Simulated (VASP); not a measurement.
## NbRu in VASP: the effect of target pressure

The system is NbRu.

```
Ru Nb
1.0
     3.00000    0.00000    0.00000
     0.00000    3.00000    0.00000
     0.00000    0.00000    3.38000
Ru Nb
1 1
Direct
  0.50000 0.50000 0.50000
  0.00000 0.00000 0.00000
```

Alike in all runs:

* Program: VASP 6.6.1
* Task: relaxation of cell and atoms
* Functional: LDA
* Potentials or basis: VASP PAW LDA potentials, release 64 (Ru_pv, Nb_sv)
* Cutoff: 600 eV
* k mesh: 9 × 9 × 8
* Occupations: fermi-dirac, width 0.05 eV
* Spin: no spin polarisation

Each run relaxes the cell or the atoms first.

```csv
target pressure,target pressure,relaxed volume (Å³/atom)
2 GPa,2 GPa,15.09
5 GPa,5 GPa,?
10 GPa,10 GPa,14.69
```

Question: What does the run with target pressure 5 GPa give?

Answer: Relaxed volume 14.93 Å³/atom.

Caveats: the cell is relaxed towards a set pressure, so the enthalpy falls and the energy may rise.

Run times: 3 timed runs behind this (LDA cell relaxation; inputs of 2 atoms) needed 4.1 to 5.6 min of wall time each, on one MPI rank of Intel Xeon Platinum 8375C (Ice Lake). Launch command: `mpirun -np 1 vasp_std > vasp.out`. The hosts were shared with other jobs.
